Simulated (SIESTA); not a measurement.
**TaW under changes of volume**

One of the cells (16.837 Å³/atom); the others are scaled copies at fixed shape and fractional positions:

```xyz
2
Lattice="1.6141 -2.3070 0.0000 1.6141 2.3070 0.0000 0.0000 0.0000 4.5214" Properties=species:S:1:pos:R:3 pbc="T T T"
W     1.6141    0.0000    2.2607
Ta    0.0000    0.0000    0.0000
```

The cell comes from a database or a generator and needn't be the stable form of this composition.

| Item | Value |
| --- | --- |
| Program | SIESTA 5.4.2 |
| Functional | LDA |
| Potentials or basis | PseudoDojo 0.4 standard (LDA files) |
| Basis | DZP (energy shift 0.003 Ry; two zetas on semicore shells) |
| Grid cutoff | 800 Ry |
| Energy shift | 0.003 Ry |
| k mesh | 10 × 10 × 6 |
| Occupations | fermi-dirac, width 0.05 eV |
| Spin | no spin polarisation |

```csv
volume (Å³/atom),energy over the lowest point (meV/atom),pressure (GPa)
15.827,9.63,7.8
16.163,0.00,1.4
16.500,?,?
16.837,18.14,-9.6
17.174,43.54,-14.3
17.510,78.30,-18.5
17.847,121.39,-22.3
```

Problem. What does the run at 16.500 Å³/atom give?

Solution. Energy over the lowest point 3.24 meV/atom; pressure -4.4 GPa.

Worked out: A Birch-Murnaghan fit of order 3 (a polynomial in V^(-2/3)) to the other rows has its minimum at 16.24 Å³/atom with B0 = V·E''(V) = 290 GPa and B' = 4.3 at fixed shape and positions, which overstates the stiffness. It gives 3.24 meV/atom at 16.500 Å³/atom, against the run's 3.24, and -dE/dV = -4.4 GPa, against -4.4.

Energies are extrapolated to zero smearing.

Caveats: short orbitals over semicore shells can move pressures by several GPa; the basis of atomic orbitals isn't converged, which shifts pressures, moduli and gaps.

Timing: 7 timed runs behind this (LDA single point; inputs of 2 atoms) needed 55 to 69 s of wall time each (median 62 s), on one thread of Arm Neoverse V2. Launch command of the longest: `siesta TaW.fdf > TaW.out 2>&1`. The hosts were shared with other jobs.
